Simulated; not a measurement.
The system is YSb.

```
CELL_PARAMETERS angstrom
0.00000 3.09500 3.09500
3.09500 0.00000 3.09500
3.09500 3.09500 0.00000
ATOMIC_POSITIONS crystal
Sb 0.00000 0.00000 0.00000
Y 0.50000 0.50000 0.50000
```

```yaml
Program: an electronic-structure code
Task: relaxation of cell and atoms
Functional: BLYP
Potentials_or_basis: built-in PAW
Cutoff: "420 eV (not typed: the program's choice for these potentials)"
k_mesh: 8 × 8 × 8
Occupations: fermi-dirac, width 0.05 eV
Spin: no spin polarisation
```

At the start: volume 29.65 Å³/atom.

**Question.** How do energy, volume and symmetry change on relaxing?

**Answer.** It ends after 5 steps and the volume is 31.39 Å³/atom (+5.9 %); space group Fm-3m (No. 225, to 0.05 Å).

Step by step:
```csv
step,energy change (eV),largest force (eV/Å),volume (Å³)
1,0.0000,0.0000,59.29
2,-0.0184,0.0000,65.42
3,-0.0358,0.0000,63.03
4,-0.0360,0.0000,62.78
5,-0.0363,0.0000,62.78
```

Final structure:
```yaml
crystal:
  lattice:
    - [0.00000, 3.15458, 3.15458]
    - [3.15458, 0.00000, 3.15458]
    - [3.15458, 3.15458, 0.00000]
  atoms:
    - { symbol: Sb, position: [0.00000, 0.00000, 0.00000] }
    - { symbol: Y, position: [0.50000, 0.50000, 0.50000] }
```

Caveat: the plane-wave basis is chosen anew once the cell has moved, so the energies of steps on either side of that aren't comparable; the PAW data sets come from PBE, with cores solved anew for the run's functional, which leaves a small shift of forces and pressure.

Run time: the BLYP cell relaxation behind this (2 atoms in its input) took 4.8 s on 2 threads of Arm Neoverse V2, with a peak memory of 0.3 GiB. Launch command: `dft run input.yaml --threads 2 --pin off --max-ram 5632MiB --backend cpu --events-out ev --progress --plain --runs-dir out`. The host was shared, and the program was a development build.
